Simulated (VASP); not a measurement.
# TaRu (P4/mmm) in VASP: notebook

The runs below take TaRu through equation of state, with PBEsol.

All numbers are computed with VASP 6.6.1; they aren't measurements. Logs are shortened: lines on timing, memory, paths and dates and some standing lists are left out, and cuts for length are marked.

**1. Starting point**

Symmetry: P4/mmm, No. 123, tetragonal system. The conventional cell has a = 3.027 Å, b = 3.027 Å, c = 3.382 Å, α = 90.00°, β = 90.00°, γ = 90.00°. Ta (site symmetry 4/mmm) is surrounded by 8 Ru at 2.73 Å and 4 Ta at 3.03 Å. Around Ru (site symmetry 4/mmm) lie 8 Ta at 2.73 Å and 4 Ru at 3.03 Å.

**2. Equation of state, PBEsol, 14.88 Å³/atom (a relaxed cell with its volume scaled by 0.96)**

Contents of INCAR:

```
SYSTEM = TaRu
PREC = Accurate
ENCUT = 520
EDIFF = 1E-7
ISMEAR = -1
SIGMA = 0.05
LREAL = .FALSE.
LASPH = .TRUE.
NELM = 80
ALGO = Normal
ISIF = 2
LWAVE = .FALSE.
LCHARG = .FALSE.
GGA = PS
```

Contents of KPOINTS:

```
Automatic mesh
0
G
  8 8 8
  0 0 0
```

Contents of POSCAR:

```
TaRu                                    
1.0
    2.9862260213      0.0000000000      0.0000000000
    0.0000000000      2.9862260213      0.0000000000
   -0.0000000000      0.0000000000      3.3364124151
  Ta              Ru            
     1     1
Direct
     0.5000000000000000    0.5000000000000000    0.5000000000000000
     1.0000000000000000    0.0000000000000000    0.0000000000000000
```

Potentials or basis: VASP PAW PBE potentials, release 64 (Ta_pv, Ru_pv).

Run with:

```sh
cat potpaw_PBE.64/Ta_pv/POTCAR potpaw_PBE.64/Ru_pv/POTCAR > POTCAR
mpirun -np 1 vasp_std > vasp.out
```

OUTCAR:

```text
SYSTEM = TaRu
   PREC = Accurate
   ENCUT = 520
   EDIFF = 1E-7
   ISMEAR = -1
   LREAL = .FALSE.
   LASPH = .TRUE.
   NELM = 80
   ISIF = 2
   GGA = PS

 ion  position               nearest neighbor table
   1  0.500  0.500  0.500-   2 2.69   2 2.69   2 2.69   2 2.69   2 2.69   2 2.69   2 2.69   2 2.69

   2  0.000  0.000  0.000-   1 2.69   1 2.69   1 2.69   1 2.69   1 2.69   1 2.69   1 2.69   1 2.69

  LATTYP: Found a simple tetragonal cell.
 ALAT       =     2.9862260213
 C/A-ratio  =     1.1172672100

  Lattice vectors:

 A1 = (   2.9862260213,   0.0000000000,   0.0000000000)
 A2 = (   0.0000000000,   2.9862260213,   0.0000000000)
 A3 = (   0.0000000000,   0.0000000000,   3.3364124151)

Analysis of symmetry for initial positions (statically):
=====================================================================
 Subroutine PRICEL returns:
 Original cell was already a primitive cell.

 Routine SETGRP: Setting up the symmetry group for a
 simple tetragonal supercell.

 Subroutine GETGRP returns: Found 16 space group operations
 (whereof 16 operations were pure point group operations)
 out of a pool of 16 trial point group operations.

The static configuration has the point symmetry D_4h.

Analysis of symmetry for dynamics (positions and initial velocities):
=====================================================================
 Subroutine PRICEL returns:
 Original cell was already a primitive cell.

 Routine SETGRP: Setting up the symmetry group for a
 simple tetragonal supercell.

 Subroutine GETGRP returns: Found 16 space group operations
 (whereof 16 operations were pure point group operations)
 out of a pool of 16 trial point group operations.

The dynamic configuration has the point symmetry D_4h.

 Subroutine INISYM returns: Found 16 space group operations
 (whereof 16 operations are pure point group operations),
 and found     1 'primitive' translations

----------------------------------------------------------------------------------------

                                     Primitive cell

  volume of cell :      29.7526

  direct lattice vectors                    reciprocal lattice vectors
     2.986226021  0.000000000  0.000000000     0.334870835  0.000000000  0.000000000
     0.000000000  2.986226021  0.000000000     0.000000000  0.334870835  0.000000000
     0.000000000  0.000000000  3.336412415     0.000000000  0.000000000  0.299723138

  length of vectors
     2.986226021  2.986226021  3.336412415     0.334870835  0.334870835  0.299723138

  position of ions in fractional coordinates (direct lattice)
     0.500000000  0.500000000  0.500000000
     0.000000000  0.000000000  0.000000000

  ion indices of the primitive-cell ions
   primitive index   ion index
                 1           1
                 2           2

----------------------------------------------------------------------------------------

 KPOINTS: Automatic mesh

Automatic generation of k-mesh.
 Grid dimensions read from file:
 generate k-points for:    8    8    8

 Generating k-lattice:

  Cartesian coordinates                     Fractional coordinates (reciprocal lattice)
     0.041858854  0.000000000  0.000000000     0.125000000  0.000000000  0.000000000
     0.000000000  0.041858854  0.000000000     0.000000000  0.125000000  0.000000000
     0.000000000  0.000000000  0.037465392     0.000000000  0.000000000  0.125000000

  Length of vectors
     0.041858854  0.041858854  0.037465392

  Shift w.r.t. Gamma in fractional coordinates (k-lattice)
     0.000000000  0.000000000  0.000000000

 Subroutine IBZKPT returns following result:
 ===========================================

 Found     75 irreducible k-points:

 Following reciprocal coordinates:
            Coordinates               Weight
  0.000000  0.000000  0.000000      1.000000
  0.125000  0.000000  0.000000      4.000000
  0.250000  0.000000  0.000000      4.000000
  0.375000  0.000000  0.000000      4.000000
  0.500000  0.000000  0.000000      2.000000
  0.125000  0.125000  0.000000      4.000000
[... 16 lines left out ...]
  0.375000  0.125000  0.125000     16.000000
  0.500000  0.125000  0.125000      8.000000
 [... further k-points ...]
   k-points           NKPTS =     75   k-points in BZ     NKDIM =     75   number of bands    NBANDS=     16
   number of dos      NEDOS =    301   number of ions     NIONS =      2
   total plane-waves  NPLWV =  16128
   dimension x,y,z NGX =    24 NGY =   24 NGZ =   28
   dimension x,y,z NGXF=    48 NGYF=   48 NGZF=   56
   ions per type =               1   1
   NGX,Y,Z   is equivalent  to a cutoff of  13.36, 13.36, 13.95 a.u.
   NGXF,Y,Z  is equivalent  to a cutoff of  26.72, 26.72, 27.90 a.u.
 SYSTEM =  TaRu
   PREC   = accura    normal or accurate (medium, high low for compatibility)
   ISTART =      0    job   : 0-new  1-cont  2-samecut
   ICHARG =      2    charge: 1-file 2-atom 10-const
   ISPIN  =      1    spin polarized calculation?
   LNONCOLLINEAR =      F non collinear calculations
   LSORBIT =      F    spin-orbit coupling
   LASPH  =      T    aspherical Exc in radial PAW
   ENCUT  =  520.0 eV  38.22 Ry    6.18 a.u.   5.55  5.55  6.20*2*pi/ulx,y,z
   NELM   =     80;   NELMIN=  2; NELMDL= -5     # of ELM steps
   EDIFF  = 0.1E-06   stopping-criterion for ELM
   LREAL  =      F    real-space projection
   EDIFFG = 0.1E-05   stopping-criterion for IOM
   NSW    =      0    number of steps for IOM
   IBRION =     -1    ionic relax: 0-MD 1-quasi-New 2-CG
   NFREE  =      0    steps in history (QN), initial steepest desc. (CG)
   ISIF   =      2    stress and relaxation
   ISYM   =      2    0-nonsym 1-usesym 2-fastsym
   POTIM  = 0.5000    time-step for ionic-motion
   TEBEG  =    0.0;   TEEND  =   0.0 temperature during run
   PSTRESS=    0.0 pullay stress
   NELECT =      25.0000    total number of electrons
   NUPDOWN=      -1.0000    fix difference up-down
   EMIN   =  10.00;   EMAX   =-10.00  energy-range for DOS
   EFERMI =   0.00;   METHOD = LEGACY
   ISMEAR =    -1;   SIGMA  =   0.05  broadening in eV -4-tet -1-fermi 0-gaus
   EFERMI_NEDOS =   21; number of points for ismear=-14 and -15
   IALGO  =     38    algorithm
   IMIX   =      4    mixing-type and parameters
     AMIX     =   0.40;   BMIX     =  1.00
     AMIX_MAG =   1.60;   BMIX_MAG =  1.00
[... 39 lines left out ...]
      3     -32.9806      2.00000
      4     -24.6870      2.00000
      5     -24.5260      2.00000
      6     -24.5260      2.00000
[... 8 lines left out ...]
     15      14.6839      0.00000
     16      14.8221      0.00000

 k-point     2 :       0.1250    0.0000    0.0000
  band No.  band energies     occupation
      1     -33.0632      2.00000
      2     -33.0093      2.00000
      3     -32.9763      2.00000
      4     -24.6873      2.00000
      5     -24.6173      2.00000
      6     -24.5231      2.00000
[... 8 lines left out ...]
     15      13.0940      0.00000
     16      13.6795      0.00000

 k-point     3 :       0.2500    0.0000    0.0000
  band No.  band energies     occupation
      1     -33.0781      2.00000
      2     -33.0487      2.00000
      3     -32.9660      2.00000
      4     -24.8325      2.00000
      5     -24.6880      2.00000
      6     -24.5160      2.00000
[... 8 lines left out ...]
     15      11.8726      0.00000
     16      12.0841      0.00000

 k-point     4 :       0.3750    0.0000    0.0000
  band No.  band energies     occupation
      1     -33.1462      2.00000
      2     -33.0342      2.00000
      3     -32.9556      2.00000
      4     -25.0407      2.00000
      5     -24.6887      2.00000
      6     -24.5089      2.00000
[... 8 lines left out ...]
     15      10.9022      0.00000
     16      12.0986      0.00000

 k-point     5 :       0.5000    0.0000    0.0000
  band No.  band energies     occupation
      1     -33.1742      2.00000
      2     -33.0282      2.00000
      3     -32.9513      2.00000
      4     -25.1250      2.00000
      5     -24.6890      2.00000
      6     -24.5060      2.00000
[... 8 lines left out ...]
     15      10.4649      0.00014
     16      11.9062      0.00000

 k-point     6 :       0.1250    0.1250    0.0000
  band No.  band energies     occupation
      1     -33.0576      2.00000
      2     -33.0099      2.00000
      3     -33.0017      2.00000
      4     -24.6861      2.00000
      5     -24.6261      2.00000
      6     -24.5974      2.00000
[... 8 lines left out ...]
     15      12.0271      0.00000
     16      12.7767      0.00000

 k-point     7 :       0.2500    0.1250    0.0000
  band No.  band energies     occupation
      1     -33.0768      2.00000
      2     -33.0441      2.00000
      3     -32.9969      2.00000
      4     -24.8226      2.00000
      5     -24.6833      2.00000
      6     -24.5966      2.00000
[... 8 lines left out ...]
     15      11.4494      0.00000
     16      11.7773      0.00000

 k-point     8 :       0.3750    0.1250    0.0000
  band No.  band energies     occupation
      1     -33.1464      2.00000
      2     -33.0305      2.00000
      3     -32.9888      2.00000
      4     -25.0235      2.00000
      5     -24.6805      2.00000
      6     -24.5847      2.00000
[... 8 lines left out ...]
     15      10.7843      0.00000
     16      12.2632      0.00000

 k-point     9 :       0.5000    0.1250    0.0000
  band No.  band energies     occupation
      1     -33.1750      2.00000
      2     -33.0248      2.00000
      3     -32.9855      2.00000
      4     -25.1050      2.00000
      5     -24.6794      2.00000
      6     -24.5797      2.00000
[... 8 lines left out ...]
     15      10.8197      0.00000
     16      12.1964      0.00000
[... 172 lines left out ...]
 k-point    19 :       0.3750    0.0000    0.1250
  band No.  band energies     occupation
      1     -33.1498      2.00000
      2     -33.0469      2.00000
      3     -32.9545      2.00000
      4     -25.0289      2.00000
      5     -24.7070      2.00000
      6     -24.5069      2.00000
[... 8 lines left out ...]
     15      11.3210      0.00000
     16      12.1119      0.00000

 k-point    20 :       0.5000    0.0000    0.1250
  band No.  band energies     occupation
      1     -33.1784      2.00000
      2     -33.0425      2.00000
      3     -32.9504      2.00000
      4     -25.1100      2.00000
      5     -24.7050      2.00000
      6     -24.5031      2.00000
[... 8 lines left out ...]
     15      11.3802      0.00000
     16      11.9639      0.00000

 k-point    21 :       0.1250    0.1250    0.1250
  band No.  band energies     occupation
      1     -33.0663      2.00000
      2     -33.0073      2.00000
      3     -33.0010      2.00000
      4     -24.7210      2.00000
      5     -24.6195      2.00000
      6     -24.6006      2.00000
[... 8 lines left out ...]
     15      11.7169      0.00000
     16      13.2749      0.00000

 k-point    22 :       0.2500    0.1250    0.1250
  band No.  band energies     occupation
      1     -33.0788      2.00000
      2     -33.0527      2.00000
      3     -32.9957      2.00000
      4     -24.8195      2.00000
      5     -24.7067      2.00000
      6     -24.5967      2.00000
[... 8 lines left out ...]
     15      11.7108      0.00000
     16      11.8251      0.00000

 k-point    23 :       0.3750    0.1250    0.1250
  band No.  band energies     occupation
      1     -33.1488      2.00000
      2     -33.0430      2.00000
      3     -32.9874      2.00000
      4     -25.0141      2.00000
      5     -24.7007      2.00000
      6     -24.5835      2.00000
[... 8 lines left out ...]
     15      11.4037      0.00000
     16      12.2632      0.00000

 k-point    24 :       0.5000    0.1250    0.1250
  band No.  band energies     occupation
      1     -33.1780      2.00000
      2     -33.0387      2.00000
      3     -32.9838      2.00000
      4     -25.0934      2.00000
      5     -24.6981      2.00000
      6     -24.5777      2.00000
[... 8 lines left out ...]
     15      11.2230      0.00000
     16      12.8666      0.00000

 [... further k-points ...]

------------------------ aborting loop because EDIFF is reached ----------------------------------------

  FORCE on cell =-STRESS in cart. coord.  units (eV):
  Direction    XX          YY          ZZ          XY          YZ          ZX
  --------------------------------------------------------------------------------------
  -------------------------------------------------------------------------------------
  Total        2.2803913      2.2803913      2.2612710      0.0000000      0.0000000      0.0000000
  in kB      122.7990122    122.7990122    121.7693872      0.0000000      0.0000000      0.0000000
  external PRESSURE =     122.4558039 kB  Pullay stress =       0.0000000 kB

 VOLUME and BASIS-vectors are now :
 -----------------------------------------------------------------------------
  energy-cutoff  :      520.00
  volume of cell :       29.75
      direct lattice vectors                 reciprocal lattice vectors
     2.986226021  0.000000000  0.000000000     0.334870835  0.000000000  0.000000000
     0.000000000  2.986226021  0.000000000     0.000000000  0.334870835  0.000000000
     0.000000000  0.000000000  3.336412415     0.000000000  0.000000000  0.299723138

 POSITION                                       TOTAL-FORCE (eV/Angst)
 -----------------------------------------------------------------------------------
      1.49311      1.49311      1.66821         0.000000      0.000000      0.000000
      0.00000      0.00000      0.00000         0.000000      0.000000      0.000000
 -----------------------------------------------------------------------------------
    total drift:                                0.000000      0.000000     -0.000000

  FREE ENERGIE OF THE ION-ELECTRON SYSTEM (eV)
  ---------------------------------------------------
  free  energy   TOTEN  =       -23.2587619321 eV

  energy  without entropy=      -23.2388257094  energy(sigma->0) =      -23.24879382
```

Wall time 12 s (1 thread of Intel Xeon 6975P-C (Granite Rapids), shared host); peak memory 0.17 GiB.

Results:

- Free energy: -23.2588 eV
- Pressure: 12.2 GPa
- Band gap on the k mesh: none (metal or under the smearing width)

Caveat: the PAW data sets were made with another functional, which shifts forces and pressure a little.

**3. Equation of state, PBEsol, 15.19 Å³/atom (a relaxed cell with its volume scaled by 0.98)**

INCAR is that of step 2.

KPOINTS is that of step 2.

Contents of POSCAR:

```
TaRu                                    
1.0
    3.0068213343      0.0000000000      0.0000000000
    0.0000000000      3.0068213343      0.0000000000
   -0.0000000000      0.0000000000      3.3594228830
  Ta              Ru            
     1     1
Direct
     0.5000000000000000    0.5000000000000000    0.5000000000000000
     1.0000000000000000    0.0000000000000000    0.0000000000000000
```

Potentials or basis: VASP PAW PBE potentials, release 64 (Ta_pv, Ru_pv).

Run with:

```sh
cat potpaw_PBE.64/Ta_pv/POTCAR potpaw_PBE.64/Ru_pv/POTCAR > POTCAR
mpirun -np 1 vasp_std > vasp.out
```

Run time: 13 s. Hardware: 1 thread of Intel Xeon 6975P-C (Granite Rapids), shared host; peak memory 0.17 GiB.

It converged, with:

```
Free energy            : -23.2938 eV
Pressure               : 5.8 GPa
Band gap on the k mesh : none (metal or under the smearing width)
```

Caveat: the PAW data sets were made with another functional, which shifts forces and pressure a little.

**4. Equation of state, PBEsol, 15.50 Å³/atom**

INCAR is that of step 3.

KPOINTS is that of step 3.

Contents of POSCAR:

```
TaRu                                    
1.0
    3.0271383110      0.0000000000      0.0000000000
    0.0000000000      3.0271383110      0.0000000000
   -0.0000000000      0.0000000000      3.3821223748
  Ta              Ru            
     1     1
Direct
     0.5000000000000000    0.5000000000000000    0.5000000000000000
     1.0000000000000000    0.0000000000000000    0.0000000000000000
```

Run with:

```sh
cat potpaw_PBE.64/Ta_pv/POTCAR potpaw_PBE.64/Ru_pv/POTCAR > POTCAR
mpirun -np 1 vasp_std > vasp.out
```

Wall time 14 s (1 thread of Intel Xeon 6975P-C (Granite Rapids), shared host); peak memory 0.17 GiB.

The run converged. Its results:

| Property | Result |
| --- | --- |
| Free energy | -23.3052 eV |
| Pressure | 0.0 GPa |
| Band gap on the k mesh | none (metal or under the smearing width) |

Caveat: the PAW data sets were made with another functional, which shifts forces and pressure a little.

**5. Equation of state, PBEsol, 15.81 Å³/atom (a relaxed cell with its volume scaled by 1.02)**

INCAR is that of step 4.

KPOINTS is that of step 4.

Contents of POSCAR:

```
TaRu                                    
1.0
    3.0471861688      0.0000000000      0.0000000000
    0.0000000000      3.0471861688      0.0000000000
   -0.0000000000      0.0000000000      3.4045211890
  Ta              Ru            
     1     1
Direct
     0.5000000000000000    0.5000000000000000    0.5000000000000000
     1.0000000000000000    0.0000000000000000    0.0000000000000000
```

Run with:

```sh
cat potpaw_PBE.64/Ta_pv/POTCAR potpaw_PBE.64/Ru_pv/POTCAR > POTCAR
mpirun -np 1 vasp_std > vasp.out
```

Run time: 14 s. Hardware: 1 thread of Intel Xeon 6975P-C (Granite Rapids), shared host; peak memory 0.17 GiB.

It converged, with:

```yaml
Free_energy: -23.2952 eV
Pressure: -5.2 GPa
Band_gap_on_the_k_mesh: none (metal or under the smearing width)
```

Caveat: the PAW data sets were made with another functional, which shifts forces and pressure a little.

**6. Equation of state, PBEsol, 16.12 Å³/atom (a relaxed cell with its volume scaled by 1.04)**

INCAR is that of step 5.

KPOINTS is that of step 5.

Contents of POSCAR:

```
TaRu                                    
1.0
    3.0669736464      0.0000000000      0.0000000000
    0.0000000000      3.0669736464      0.0000000000
   -0.0000000000      0.0000000000      3.4266290889
  Ta              Ru            
     1     1
Direct
     0.5000000000000000    0.5000000000000000    0.5000000000000000
     1.0000000000000000    0.0000000000000000    0.0000000000000000
```

Potentials or basis: VASP PAW PBE potentials, release 64 (Ta_pv, Ru_pv).

Run with:

```sh
cat potpaw_PBE.64/Ta_pv/POTCAR potpaw_PBE.64/Ru_pv/POTCAR > POTCAR
mpirun -np 1 vasp_std > vasp.out
```

Run time: 13 s. Hardware: 1 thread of Intel Xeon 6975P-C (Granite Rapids), shared host; peak memory 0.17 GiB.

Results (log left out):

```yaml
Free_energy: -23.2661 eV
Pressure: -9.9 GPa
Band_gap_on_the_k_mesh: none (metal or under the smearing width)
```

Caveat: the PAW data sets were made with another functional, which shifts forces and pressure a little.

**7. Equation of state, PBEsol**

Potentials or basis: VASP PAW PBE potentials, release 64 (Ta_pv, Ru_pv).

This step only gathers the single runs of the series.

Results:

```yaml
Equilibrium_volume: 15.50 Å³/atom
Bulk_modulus_at_fixed_shape_and_positions: 275 GPa
Pressure_derivative_of_the_bulk_modulus: "4.2 (rough: it moves with the points fitted)"
```

Energy against volume, from the lowest point:
| volume (Å³/atom) | energy (meV/atom) |
| --- | --- |
| 14.876 | 23.22 |
| 15.186 | 5.69 |
| 15.496 | 0.00 |
| 15.806 | 4.98 |
| 16.116 | 19.56 |

Caveat: the cell was scaled at fixed shape and fractional positions, which overstates the stiffness of a crystal with free parameters, most of all of layers and chains; the PAW data sets were made with another functional, which shifts forces and pressure a little. The run has no spin-orbit coupling, so splittings on Ta are missing.
